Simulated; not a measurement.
Wanted: the native input for a run.

```
Task                : elastic constants
Functional          : PBEsol
Potentials or basis : all-electron LAPW, scalar-relativistic
Cutoff              : 321 eV (chosen from the basis error)
Basis error allowed : 0.002 eV/atom
k mesh              : 8 × 8 × 4
Occupations         : fermi-dirac, width 0.05 eV
Spin                : no spin polarisation
```

The system is Mo2C.

```
Mo C
1.0
     3.05605    0.00000    0.00000
    -1.52802    2.64662    0.00000
     0.00000    0.00000    4.63896
Mo C
2 1
Direct
  0.66667 0.33333 0.75023
  0.33333 0.66667 0.24977
  0.00000 0.00000 0.50000
```

The cell comes from a database or a generator and needn't be the stable form of this composition.

One way to write it, as run:

input.yaml

```yaml
crystal:
  lattice:
    - [3.0560497016, 0.0, 0.0]
    - [-1.5280248508, 2.6466166768, 0.0]
    - [0.0, 0.0, 4.63895685]
  atoms:
    - { symbol: Mo, position: [0.6666666667, 0.3333333333, 0.75023157] }
    - { symbol: Mo, position: [0.3333333333, 0.6666666667, 0.24976843] }
    - { symbol: C, position: [0.0, 0.0, 0.5] }
kpoints:
  mp_grid: { grid: [8, 8, 4] }
scf:
  occupations: { method: fermi_dirac, width: 0.05 }
hamiltonian:
  xc: pbesol
  pseudopotentials: { kind: all_electron, lapw: { basis_error: 0.002 } }
output:
  forces: true
  stress: true
elastic:
  mode: clamped_ion
  stencil: two_point
```

Potentials or basis: all-electron LAPW, scalar-relativistic.

Command:

```sh
$ dft run input.yaml --threads 2 --pin off --max-ram 8192MiB --backend cpu --events-out ev --progress --plain --runs-dir out
```

It gave:

The pressure is -5.9 GPa. The largest force is 0.253 eV/Å, the band gap on the k mesh is none (metal or under the smearing width) and the voigt bulk modulus is 295 GPa.

Caveat: the k mesh is thin for a metal, which can move the energy by tens of meV per atom; a metal's response needs a denser mesh; the cell is more than 3 GPa from zero pressure, which shifts response properties; elastic constants of metals need much finer meshes, so these are rough.

It took 100 s on 2 threads of Arm Neoverse V2 (shared host), peak memory 0.51 GiB.
